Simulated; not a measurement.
## Point defect: B interstitial in AlN

Method: DFT PBE, scalar-relativistic, plane waves, PAW. (420 eV cutoff, 4×4×4 k-mesh, shifted by half a step, Gaussian smearing of 0.01 eV, collinear spin in charge 0, +2 alone)

Host crystal, relaxed:

```cif
data_structure
_symmetry_space_group_name_H-M 'P 1'
_symmetry_Int_Tables_number 1
_cell_length_a 3.1135
_cell_length_b 3.1135
_cell_length_c 3.1135
_cell_angle_alpha 60.000
_cell_angle_beta 60.000
_cell_angle_gamma 60.000
_cell_volume 21.34
loop_
_atom_site_label
_atom_site_type_symbol
_atom_site_fract_x
_atom_site_fract_y
_atom_site_fract_z
_atom_site_occupancy
Al1 Al 0.00000 0.00000 0.00000 1
N1 N 0.75000 0.75000 0.75000 1
```

Supercell of 32 atoms, rows in host cell vectors: 1 1 -3; -3 1 1; 1 1 1. Atoms relax at the host's cell, keeping the symmetry that the supercell leaves at the site. The cell is small, so energies carry finite-size errors of tenths of an eV. The host's Kohn–Sham gap is 3.31 eV.

Defect: B interstitial, charge +2.

Command:

```bash
dft run input.yaml --threads 4 --pin off --max-ram 8192MiB --backend cpu --events-out ev --progress --plain --runs-dir out
```

The input:

```yaml
crystal:
  lattice:
    - [-4.4031742015, -4.4031742015, 4.4031742015]
    - [4.4031742015, -4.4031742015, -4.4031742015]
    - [4.4031742015, 4.4031742015, 4.4031742015]
  atoms:
    - { symbol: Al, position: [0.2523005308, 0.0, 0.7509033005] }
    - { symbol: Al, position: [0.0, 0.0, -0.0193530705], spin: 0.091 }
    - { symbol: Al, position: [0.4990966995, 0.7513972303, 0.7490966995] }
    - { symbol: Al, position: [0.2486027697, 0.7476994692, -0.0023005308] }
    - { symbol: Al, position: [0.0, 0.7306469295, 0.25], spin: 0.091 }
    - { symbol: Al, position: [0.7306469295, 0.0, 0.25], spin: 0.091 }
    - { symbol: Al, position: [0.5009033005, 0.0, 0.5023005308] }
    - { symbol: Al, position: [0.0, 0.2523005308, 0.7509033005] }
    - { symbol: Al, position: [0.7513972303, 0.4990966995, 0.7490966995] }
    - { symbol: Al, position: [0.4990966995, 0.4990966995, 0.0013972303] }
    - { symbol: Al, position: [0.2523005308, 0.5009033005, 0.25] }
    - { symbol: Al, position: [0.0, 0.5009033005, 0.5023005308] }
    - { symbol: Al, position: [0.7476994692, 0.7476994692, 0.4986027697] }
    - { symbol: Al, position: [0.7476994692, 0.2486027697, -0.0023005308] }
    - { symbol: Al, position: [0.5009033005, 0.2523005308, 0.25] }
    - { symbol: Al, position: [0.2693530705, 0.2693530705, 0.5193530705], spin: 0.091 }
    - { symbol: "N", position: [0.25, 0.75, 0.75] }
    - { symbol: "N", position: [0.0, 0.747437145, -0.002562855], spin: 0.091 }
    - { symbol: "N", position: [0.5093418256, 0.5093418256, 0.7593418256] }
    - { symbol: "N", position: [0.25, 0.5, 0.0] }
    - { symbol: "N", position: [0.0, 0.4906581744, 0.25] }
    - { symbol: "N", position: [0.747437145, 0.747437145, 0.25], spin: 0.091 }
    - { symbol: "N", position: [0.5, 0.75, 0.5] }
    - { symbol: "N", position: [0.0, 0.0, 0.7406581744] }
    - { symbol: "N", position: [0.75, 0.25, 0.75] }
    - { symbol: "N", position: [0.5, 0.25, 0.0] }
    - { symbol: "N", position: [0.252562855, 0.252562855, 0.25], spin: 0.091 }
    - { symbol: "N", position: [0.0, 0.252562855, 0.502562855], spin: 0.091 }
    - { symbol: "N", position: [0.75, 0.5, 0.5] }
    - { symbol: "N", position: [0.747437145, 0.0, -0.002562855], spin: 0.091 }
    - { symbol: "N", position: [0.4906581744, 0.0, 0.25] }
    - { symbol: "N", position: [0.252562855, 0.0, 0.502562855], spin: 0.091 }
    - { symbol: B, position: [0.0, 0.0, 0.25], spin: 0.091 }
  host:
    lattice:
      - [0.0, 2.2015871008, 2.2015871008]
      - [2.2015871008, 0.0, 2.2015871008]
      - [2.2015871008, 2.2015871008, 0.0]
    atoms:
      - { symbol: Al, position: [0.0, 0.0, 0.0] }
      - { symbol: "N", position: [0.75, 0.75, 0.75] }
total_charge: 2
basis:
  ecutwfc: 420
  xc_grid: 2
kpoints:
  mp_grid: { grid: [4, 4, 4], shift: [0.5, 0.5, 0.5] }
hamiltonian:
  xc: pbe
scf:
  occupations: { method: gaussian, width: 0.01 }
output:
  forces: true
  stress: false
  eigenvalues: true
  populations: true
  charged_corrections:
    defect_position: [0.0, 0.0, 0.25]
    epsilon: [[8.6591, 0.0, 0.0], [0.0, 8.6591, 0.0], [0.0, 0.0, 8.6591]]
  write_density: true
  write_potential: true
  elf: true
  volumetric_format: npy
magnetization:
  spin_polarized: true
relax:
  adjacent_minimum: "off"
  f_tol: 0.025
  max_steps: 45
```

From the output:

```
Warning: RAYON_NUM_THREADS=4 ignored (pool sized by the plan → 4); use --threads N
Crystal: 33 atoms, lattice volume = 341.474 Å³
Basis set: ecut = 420 eV, 6699 PW (Γ), exchange–correlation on 108×108×108 points (8 copies of the dense FFT grid, shifted against one another)
Bands: 99, of which v1, the nominal top of the filled ones, is band 65 counted from 1 (64 counted from 0)
Symmetry: 24 space group operations
Space group: I-43m (ITA 217), of the structure as read, at distance tolerance 7.0e-5 Å
k-points: 6 of 64 (time reversal used)
relax step   1: F+E_penalty+E_count = -14952.87862315 eV  Δ(F+E_penalty+E_count) = +0.000e0 eV  max|allowed force component| = 1.383e0 eV/Å  Δτ_max = 0.0000 Å
relax step   2: F+E_penalty+E_count = -14953.20123503 eV  Δ(F+E_penalty+E_count) = -3.226e-1 eV  max|allowed force component| = 7.601e-1 eV/Å  Δτ_max = 0.0414 Å
relax step   3: F+E_penalty+E_count = -14953.31656019 eV  Δ(F+E_penalty+E_count) = -1.153e-1 eV  max|allowed force component| = 3.499e-2 eV/Å  Δτ_max = 0.0481 Å
relax step   4: F+E_penalty+E_count = -14953.31656038 eV  Δ(F+E_penalty+E_count) = -1.909e-7 eV  max|allowed force component| = 3.496e-2 eV/Å  Δτ_max = 0.0000 Å
relax step   5: F+E_penalty+E_count = -14953.31712432 eV  Δ(F+E_penalty+E_count) = -5.639e-4 eV  max|allowed force component| = 1.215e-2 eV/Å  Δτ_max = 0.0035 Å
SCF converged after 6 iterations
Free energy (F): -14953.317124 eV
E sigma→0 (E₀):  -14953.317124 eV
Fermi energy:    9.349720 eV
```

The relaxation gained 0.44 eV in 5 steps. Time: 79 s on 4 threads of Arm Neoverse V2 (shared host), peak memory 1.1 GiB.